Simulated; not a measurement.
YbNi2:

```xyz
6
Lattice="0.0000 3.5495 3.5495 3.5495 0.0000 3.5495 3.5495 3.5495 0.0000" Properties=species:S:1:pos:R:3 pbc="T T T"
Yb    5.3243    5.3243    5.3243
Yb    3.5495    3.5495    3.5495
Ni    2.6621    0.8874    2.6621
Ni    2.6621    2.6621    0.8874
Ni    0.8874    2.6621    2.6621
Ni    0.8874    0.8874    0.8874
```

Base run:

- Program: an electronic-structure code
- Functional: PBEsol
- Potentials or basis: built-in PAW
- Cutoff: 420 eV (not typed: the program's choice for these potentials)
- k mesh: 7 × 7 × 7
- Occupations: fermi-dirac, width 0.05 eV
- Spin: collinear spin, ferromagnetic start
- Starting moments: [1.0, 1.0, 1.0, 1.0, 1.0, 1.0] μB

Its results: band gap on the k mesh none (metal or under the smearing width); pressure -4.7 GPa; net moment 0.00 μB per cell.

After a change of settings the same cell gave: band gap on the k mesh none (metal or under the smearing width); pressure 1.9 GPa; net moment 0.97 μB per cell; site moments Yb +0.11; Ni +0.21 μB. Which change was it?
A. functional from PBEsol to PBE; occupations from fermi-dirac, width 0.05 eV to gaussian, width 0.012 eV
B. functional from PBEsol to RPBE
C. functional from PBEsol to revPBE

A.

Caveats: spin-orbit coupling is left out, which moves the levels of the heavy elements; without U or exact exchange the f levels are misplaced, which can close gaps and shift moments and volumes; the PAW data sets come from PBE, with cores solved anew for the run's functional, which leaves a small shift of forces and pressure (some runs); the starting moments weren't kept (some runs).

Cost: 5 timed runs behind this (inputs of 6 atoms) took 60 s to 3 min of wall time each (median 2.3 min), on 2 threads of Intel Xeon at 2.5 GHz (Skylake/Cascade Lake). For example: PBE single point, 60 s; PBEsol band structure, 2.3 min; RPBE band structure, 2.4 min; revPBE band structure, 3 min. This isn't a like-for-like benchmark. The hosts were shared, and the program was a development build.
